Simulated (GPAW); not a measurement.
# GaP (F-43m) in GPAW: further runs, part 2 of 2

GPAW 26.7.0. The steps go on from the part before.

### Step 3. Equation of state, rSCAN+D4

File run.py:

```python
from ase import Atoms
from ase.calculators.mixing import SumCalculator
from ase.eos import EquationOfState
from ase.io import Trajectory
from ase.units import GPa
from dftd4.ase import DFTD4
from gpaw import GPAW, PW

atoms = Atoms(['Ga', 'P'],
              cell=[[0.0, 2.72525, 2.72525],
                    [2.72525, 0.0, 2.72525],
                    [2.72525, 2.72525, 0.0]],
              scaled_positions=[[0.0, 0.0, 0.0],
                                [0.75, 0.75, 0.75]],
              pbc=True)

traj = Trajectory('eos.traj', 'w')
volumes, energies = [], []
for x in [0.94, 0.96, 0.98, 1.0, 1.02, 1.04, 1.06]:
    a = atoms.copy()
    a.set_cell(atoms.cell * x**(1 / 3), scale_atoms=True)
    calc = GPAW(mode=PW(600),
                xc='MGGA_X_RSCAN+MGGA_C_RSCAN',
                kpts={'size': (8, 8, 8), 'gamma': True},
                occupations={'name': 'fermi-dirac', 'width': 0.05},
                nbands=11,
                convergence={'density': 1e-05, 'energy': 1e-05},
                maxiter=150,
                txt=f'eos-{x:.2f}.txt')
    a.calc = SumCalculator([calc, DFTD4(method='rscan')])
    energies.append(a.get_potential_energy())
    volumes.append(a.get_volume())
    p = -a.get_stress()[:3].mean() / GPa
    calc.write(f'eos-{x:.2f}.gpw')
    traj.write(a)
    print(f'{x:.2f} {volumes[-1]:10.4f} A^3 {energies[-1]:14.6f} eV {p:9.3f} GPa', flush=True)

v0, e0, B = EquationOfState(volumes, energies, eos='birchmurnaghan').fit()
print(f'V0 = {v0:.4f} A^3, E0 = {e0:.6f} eV, B0 = {B / GPa:.2f} GPa')
```

Potentials or basis: GPAW PAW data sets (gpaw-data 1.2.1), pw.

The run is started by

```
$ OMP_NUM_THREADS=1 python run.py
```

Results (log left out):

| Item | Value |
| --- | --- |
| Equilibrium volume | 20.27 Å³/atom (rough: see the caveat) |
| Bulk modulus | 95 GPa (rough) |

Energy against volume, from the lowest point:
```csv
volume (Å³/atom),energy (meV/atom)
19.026,25.49
19.431,11.14
19.836,2.86
20.240,0.00
20.645,2.01
21.050,8.35
21.455,18.58
```

Caveat: the data sets keep Ga 3d, Li 1s and Be 1s frozen, and some such compounds lay over 1.5 % in volume off other programs; the PAW data sets were made with another functional, which shifts forces and pressure a little.

### Step 4. Band structure, SCAN, spin-orbit coupling, no magnetisation

File run.py:

```python
import numpy as np
import spglib
from ase import Atoms
from ase.dft.bandgap import bandgap
from ase.io import read, write
from ase.units import GPa
from gpaw import GPAW, PW
from gpaw.spinorbit import soc_eigenstates

atoms = read('GaP.cif')
cell, positions, numbers = spglib.find_primitive(
    (atoms.cell[:], atoms.get_scaled_positions(), atoms.numbers), symprec=1e-4)
atoms = Atoms(numbers, cell=cell, scaled_positions=positions, pbc=True)

calc = GPAW(mode=PW(600),
            xc='MGGA_X_SCAN+MGGA_C_SCAN',
            kpts={'size': (8, 8, 8), 'gamma': True},
            occupations={'name': 'fermi-dirac', 'width': 0.05},
            nbands=11,
            convergence={'density': 1e-05, 'energy': 1e-05},
            maxiter=150,
            txt='gpaw.txt')
atoms.calc = calc
energy = atoms.get_potential_energy()
forces = atoms.get_forces()
stress = atoms.get_stress()
calc.write('gs.gpw')
write('result.traj', atoms)
print(f'Energy: {energy:.6f} eV')
print('Forces (eV/A):')
print(forces.round(4))
print('Stress (GPa):', (stress / GPa).round(3))
print('Fermi level:', round(calc.get_fermi_level(), 4), 'eV')
print(f'Gap: {bandgap(calc)[0]:.4f} eV, direct: {bandgap(calc, direct=True)[0]:.4f} eV')

path = atoms.cell.bandpath('GXWKGLUWLK,UX', npoints=100, eps=1e-4)
bs_calc = calc.fixed_density(kpts=path, symmetry='off', nbands=21,
                             convergence={'bands': 'CBM+6.0', 'eigenstates': 1e-6}, txt='bands.txt')
bs = bs_calc.band_structure()
bs.write('bs.json')
print(f'Gap on the path: {bandgap(bs_calc)[0]:.4f} eV')

soc = soc_eigenstates(bs_calc, theta=0, phi=0, ignore_xc_potential=True)
np.savetxt('soc_bands.dat', soc.eigenvalues(), fmt='%.4f')
mesh = soc_eigenstates('gs.gpw', theta=0, phi=0, ignore_xc_potential=True)
np.savetxt('soc_mesh.dat', mesh.eigenvalues(), fmt='%.4f')
print('Fermi level with spin-orbit coupling:', round(mesh.fermi_level, 4), 'eV')
```

File GaP.cif:

```cif
data_GaP
_cell_length_a 5.45050000
_cell_length_b 5.45050000
_cell_length_c 5.45050000
_cell_angle_alpha 90.00000000
_cell_angle_beta 90.00000000
_cell_angle_gamma 90.00000000
_space_group_name_H-M_alt 'F-43m'
_space_group_name_Hall 'F -4 2 3'
_space_group_IT_number 216
loop_
_space_group_symop_operation_xyz
'x,y,z'
'y,-x,-z'
'-x,-y,z'
'-y,x,-z'
'x,-y,-z'
'y,x,z'
'-x,y,-z'
'-y,-x,z'
'z,x,y'
'-z,y,-x'
'z,-x,-y'
'-z,-y,x'
'-z,x,-y'
'z,y,x'
'-z,-x,y'
'z,-y,-x'
'y,z,x'
'-x,-z,y'
'-y,z,-x'
'x,-z,-y'
'-y,-z,x'
'x,z,y'
'y,-z,-x'
'-x,z,-y'
'x,y+1/2,z+1/2'
'y,-x+1/2,-z+1/2'
'-x,-y+1/2,z+1/2'
'-y,x+1/2,-z+1/2'
'x,-y+1/2,-z+1/2'
'y,x+1/2,z+1/2'
'-x,y+1/2,-z+1/2'
'-y,-x+1/2,z+1/2'
'z,x+1/2,y+1/2'
'-z,y+1/2,-x+1/2'
'z,-x+1/2,-y+1/2'
'-z,-y+1/2,x+1/2'
'-z,x+1/2,-y+1/2'
'z,y+1/2,x+1/2'
'-z,-x+1/2,y+1/2'
'z,-y+1/2,-x+1/2'
'y,z+1/2,x+1/2'
'-x,-z+1/2,y+1/2'
'-y,z+1/2,-x+1/2'
'x,-z+1/2,-y+1/2'
'-y,-z+1/2,x+1/2'
'x,z+1/2,y+1/2'
'y,-z+1/2,-x+1/2'
'-x,z+1/2,-y+1/2'
'x+1/2,y,z+1/2'
'y+1/2,-x,-z+1/2'
'-x+1/2,-y,z+1/2'
'-y+1/2,x,-z+1/2'
'x+1/2,-y,-z+1/2'
'y+1/2,x,z+1/2'
'-x+1/2,y,-z+1/2'
'-y+1/2,-x,z+1/2'
'z+1/2,x,y+1/2'
'-z+1/2,y,-x+1/2'
'z+1/2,-x,-y+1/2'
'-z+1/2,-y,x+1/2'
'-z+1/2,x,-y+1/2'
'z+1/2,y,x+1/2'
'-z+1/2,-x,y+1/2'
'z+1/2,-y,-x+1/2'
'y+1/2,z,x+1/2'
'-x+1/2,-z,y+1/2'
'-y+1/2,z,-x+1/2'
'x+1/2,-z,-y+1/2'
'-y+1/2,-z,x+1/2'
'x+1/2,z,y+1/2'
'y+1/2,-z,-x+1/2'
'-x+1/2,z,-y+1/2'
'x+1/2,y+1/2,z'
'y+1/2,-x+1/2,-z'
'-x+1/2,-y+1/2,z'
'-y+1/2,x+1/2,-z'
'x+1/2,-y+1/2,-z'
'y+1/2,x+1/2,z'
'-x+1/2,y+1/2,-z'
'-y+1/2,-x+1/2,z'
'z+1/2,x+1/2,y'
'-z+1/2,y+1/2,-x'
'z+1/2,-x+1/2,-y'
'-z+1/2,-y+1/2,x'
'-z+1/2,x+1/2,-y'
'z+1/2,y+1/2,x'
'-z+1/2,-x+1/2,y'
'z+1/2,-y+1/2,-x'
'y+1/2,z+1/2,x'
'-x+1/2,-z+1/2,y'
'-y+1/2,z+1/2,-x'
'x+1/2,-z+1/2,-y'
'-y+1/2,-z+1/2,x'
'x+1/2,z+1/2,y'
'y+1/2,-z+1/2,-x'
'-x+1/2,z+1/2,-y'
loop_
_atom_site_label
_atom_site_type_symbol
_atom_site_symmetry_multiplicity
_atom_site_Wyckoff_symbol
_atom_site_fract_x
_atom_site_fract_y
_atom_site_fract_z
_atom_site_occupancy
Ga1 Ga 4 a 0.0000000000 0.0000000000 0.0000000000 1
P1 P 4 c 0.2500000000 0.2500000000 0.2500000000 1
```

The run is started by

```
$ OMP_NUM_THREADS=1 python run.py
```

The run converged. Its results:

```
Free energy             : -26.3049 eV
Pressure                : 1.3 GPa
Band gap on the k mesh  : 1.89 eV, indirect (least direct gap 2.31 eV)
Band gap along the path : 1.84 eV, indirect (least direct gap 2.31 eV)
```

Levels at the corners of the path, in eV from the valence-band top:
```tsv
point	band 6	band 7	band 8	band 9	band 10	band 11
Γ	0.00	0.00	0.00	2.31	2.31	4.06
X	-2.82	-2.80	-2.80	1.90	1.90	2.09
W	-3.73	-3.56	-3.51	5.04	5.04	5.29
K	-4.08	-2.37	-2.37	2.46	2.47	5.19
Γ	0.00	0.00	0.00	2.31	2.31	4.06
L	-1.23	-1.16	-1.16	2.02	2.02	5.02
U	-4.08	-2.37	-2.37	2.46	2.47	5.19
W	-3.73	-3.56	-3.51	5.04	5.04	5.29
L	-1.23	-1.16	-1.16	2.02	2.02	5.02
K	-4.08	-2.37	-2.37	2.46	2.47	5.19
U	-4.08	-2.37	-2.37	2.46	2.47	5.19
X	-2.82	-2.80	-2.80	1.90	1.90	2.09
```

Caveat: the data sets keep Ga 3d, Li 1s and Be 1s frozen, and some such compounds lay over 1.5 % in volume off other programs; spin-orbit coupling was added after a scalar SCF, so levels and gaps hold it while energy, forces, pressure and moments don't; this program's spin-orbit splittings come out too wide for heavy elements; the PAW data sets were made with another functional, which shifts forces and pressure a little.

### Step 5. Equation of state, WC

File run.py:

```python
from ase.eos import EquationOfState
from ase.io import Trajectory, read
from ase.units import GPa
from gpaw import GPAW, PW, setup_paths

setup_paths.insert(0, '.')

atoms = read('GaP.xyz')

traj = Trajectory('eos.traj', 'w')
volumes, energies = [], []
for x in [0.94, 0.96, 0.98, 1.0, 1.02, 1.04, 1.06]:
    a = atoms.copy()
    a.set_cell(atoms.cell * x**(1 / 3), scale_atoms=True)
    calc = GPAW(mode=PW(600),
                xc='WC',
                kpts={'size': (8, 8, 8), 'gamma': True},
                occupations={'name': 'fermi-dirac', 'width': 0.05},
                nbands=11,
                convergence={'density': 1e-05, 'energy': 1e-05},
                maxiter=150,
                txt=f'eos-{x:.2f}.txt')
    a.calc = calc
    energies.append(a.get_potential_energy(force_consistent=True))
    volumes.append(a.get_volume())
    p = -a.get_stress()[:3].mean() / GPa
    calc.write(f'eos-{x:.2f}.gpw')
    traj.write(a)
    print(f'{x:.2f} {volumes[-1]:10.4f} A^3 {energies[-1]:14.6f} eV {p:9.3f} GPa', flush=True)

v0, e0, B = EquationOfState(volumes, energies, eos='birchmurnaghan').fit()
print(f'V0 = {v0:.4f} A^3, E0 = {e0:.6f} eV, B0 = {B / GPa:.2f} GPa')
```

File GaP.xyz:

```xyz
2
Lattice="0.0000000000 2.7252500000 2.7252500000 2.7252500000 0.0000000000 2.7252500000 2.7252500000 2.7252500000 0.0000000000" Properties=species:S:1:pos:R:3 pbc="T T T"
Ga     0.0000000000      0.0000000000      0.0000000000
P      4.0878750000      4.0878750000      4.0878750000
```

Potentials or basis: PAW data sets generated in the run's folder for this functional, pw.

The run is started by

```
$ gpaw-setup -f WC Ga P
$ OMP_NUM_THREADS=1 python run.py
```

Results (log left out):

```
Equilibrium volume                      : 20.57 Å³/atom
Bulk modulus                            : 87 GPa
Pressure derivative of the bulk modulus : 4.6
```

Energy against volume, from the lowest point:
```
volume (Å³/atom)  energy (meV/atom)
          19.026              36.66
          19.431              19.19
          19.836               7.66
          20.240               1.45
          20.645               0.00
          21.050               2.82
          21.455               9.46
```

Caveat: the data sets keep Ga 3d, Li 1s and Be 1s frozen, and some such compounds lay over 1.5 % in volume off other programs.

### Step 6. Comparison with measurements

Step 4. A measured gap of GaP is 2.34 eV (indirect; 10 K; quoted in “Stacking defects in GaP nanowires: Electronic structure and optical properties”, 2018, arxiv:1810.01194); the calculated 1.84 eV misses it by -0.50 eV. The value is that of SCAN, without temperature or zero-point motion.

Step 5. Measured bulk modulus of GaP: 87.5 GPa (“Phosphorous dimerization in GaP at high pressure”, 2017, arxiv:1709.06667). This calculation gives 87 GPa (-0.1 %). The fit is for a static lattice scaled at fixed shape and fixed fractional positions.
